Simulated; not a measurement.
## Sr3Ti2O7, one structure, two calculations

Cell: an entry of the Crystallography Open Database (COD) whose atoms were relaxed with PBE, the cell held.

Space group I4/mmm (No. 139); a = 3.8990, c = 20.4000 Å.

| site | Wyckoff | site symmetry | x | y | z |
| --- | --- | --- | --- | --- | --- |
| Sr1 | 2b | 4/mmm | 0.0000 | 0.0000 | 0.5000 |
| Sr2 | 4e | 4mm | 0.0000 | 0.0000 | 0.3153 |
| Ti | 4e | 4mm | 0.0000 | 0.0000 | 0.0978 |
| O6 | 2a | 4/mmm | 0.0000 | 0.0000 | 0.0000 |
| O7 | 4e | 4mm | 0.0000 | 0.0000 | 0.1942 |
| O9 | 8g | 2mm. | 0.0000 | 0.5000 | 0.0963 |

One atom of each set is listed; the run and its k-mesh use a cell of 12 atoms with edges of 10.57, 10.57, 10.57 Å.

First run. Computed with an electronic-structure code: DFT, PBE, plane waves and PAW, scalar-relativistic, 420 eV cutoff, Γ-centred 11×11×11 k-points, Fermi–Dirac smearing 0.02 eV.

```csv
site,V_zz (10²¹ V/m²),η
Sr1,1.35,0.00
Sr2,-4.60,0.00
Ti,0.048,0.00
O6,1.55,0.00
O7,-0.59,0.00
O9,1.22,0.51
```

Second run. The same atoms and settings, except that the functional is PBEsol.

**Question.** Given the first result, estimate the second.

**Answer.** 

```tsv
site	V_zz	η	change of V_zz
Sr1	1.36	0.00	+0.01
Sr2	-4.53	0.00	+0.07
Ti	0.045	0.00	0.00
O6	1.37	0.00	-0.18
O7	-0.75	0.00	-0.16
O9	1.02	0.61	-0.20
```

The largest change of V_zz is on O9, from 1.22 to 1.02. In per cent, |V_zz| changes by -2 to +1 on Sr, -16 to +27 on O (all sites that start above 0.5).

Without spin–orbit coupling (the program notes it for Sr) the gradients can shift by some per cent, and by up to a factor of two, as the program warns.

Of two timed runs behind this (inputs of 12 atoms), the shorter needed 31 s of wall time and the longer 2.1 min, on 4 threads of Arm Neoverse V1. Launch command: `dft run input.yaml --threads 4 --pin off --max-ram 8192MiB --backend cpu --events-out ev --progress --plain --runs-dir out`. The hosts were shared with other jobs. The program was a development build.
